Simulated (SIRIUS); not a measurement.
SmS under changes of volume

One of the cells (25.412 Å³/atom); the others are scaled copies at fixed shape and fractional positions:

```
CELL_PARAMETERS angstrom
0.00000 2.94000 2.94000
2.94000 0.00000 2.94000
2.94000 2.94000 0.00000
ATOMIC_POSITIONS crystal
Sm 0.50000 0.50000 0.50000
S 0.00000 0.00000 0.00000
```

* Program: SIRIUS 7.12.0
* Functional: LDA
* Potentials or basis: all-electron FP-LAPW
* Cutoff: 168 eV
* Basis: apw+lo standard
* k mesh: 8 × 8 × 8
* Occupations: fermi-dirac, width 0.05 eV
* Spin: collinear spin, ferromagnetic start
* Starting moments: [5.0, 0.0] μB

| volume (Å³/atom) | energy over the lowest point (meV/atom) | moment (μB per cell) |
| --- | --- | --- |
| 23.887 | 0.00 | 5.92 |
| 24.396 | 15.97 | 5.94 |
| 24.904 | 35.65 | 5.95 |
| 25.412 | 55.94 | 5.96 |
| 25.920 | ? | ? |
| 26.429 | 105.52 | 5.97 |

Q: What does the run at 25.920 Å³/atom give?

A: Energy over the lowest point 79.78 meV/atom; moment 5.97 μB per cell.

Worked out: A Birch-Murnaghan fit of order 3 (a polynomial in V^(-2/3)) to the other rows has no minimum within the range. It gives 79.68 meV/atom at 25.920 Å³/atom, against the run's 79.78. A straight line through the other rows of the moment, of slope 0.0189 μB per Å³/atom, gives 5.97 μB, against the run's 5.97.

Energies are extrapolated to zero smearing.

Caveats: the magnetic or orbital state may not be the lowest; without U or exact exchange the f levels are misplaced, which can close gaps and shift moments and volumes.

Timing: 6 timed runs behind this (LDA equation of state; inputs of 2 atoms) needed 2.7 to 3.1 min of wall time each (median 2.8 min), on one thread of Intel Xeon 6975P-C (Granite Rapids). The hosts were shared with other jobs, which can slow a run.
